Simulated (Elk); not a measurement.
**NaI under changes of volume**

One of the cells (34.577 Å³/atom); the others are scaled copies at fixed shape and fractional positions:

```
CELL_PARAMETERS angstrom
0.00000 3.25783 3.25783
3.25783 0.00000 3.25783
3.25783 3.25783 0.00000
ATOMIC_POSITIONS crystal
I 0.50000 0.50000 0.50000
Na 0.00000 0.00000 0.00000
```

* Program: Elk 11.2.3 (patched build)
* Functional: PBEsol
* Potentials or basis: APW+lo converged
* rgkmax: 10
* k mesh: 7 × 7 × 7
* Occupations: fermi-dirac, width 0.05 eV
* Spin: no spin polarisation

```tsv
volume (Å³/atom)	energy over the lowest point (meV/atom)	gap on the mesh (eV)
31.865	?	?
32.543	0.00	3.61
33.221	0.10	3.56
34.577	4.34	3.46
35.255	8.14	3.41
35.933	12.94	3.37
```

**Question.** What does the run at 31.865 Å³/atom give?

**Answer.** Energy over the lowest point 1.47 meV/atom; gap on the mesh 3.67 eV.

Worked out: A Birch-Murnaghan fit of order 3 (a polynomial in V^(-2/3)) to the other rows has its minimum at 32.83 Å³/atom with B0 = V·E''(V) = 17.0 GPa and B' = 4.9. It gives 1.46 meV/atom at 31.865 Å³/atom, against the run's 1.47. A straight line through the other rows of the gap, of slope -2.45 eV per unit of ln V (its deformation potential), extrapolates to 3.66 eV, against the run's 3.67.

Energies are extrapolated to zero smearing.

Caveats: spin-orbit coupling is left out, which moves the levels of the heavy elements; some core charge leaks from the spheres.

Cost: 6 timed runs behind this (PBEsol equation of state; inputs of 2 atoms) needed 25 to 30 s of wall time each (median 27 s), on 4 threads of AMD EPYC 7R13 (Zen 3). Launch command: `OMP_NUM_THREADS=4 elk`. The hosts were shared, so the times are rough.
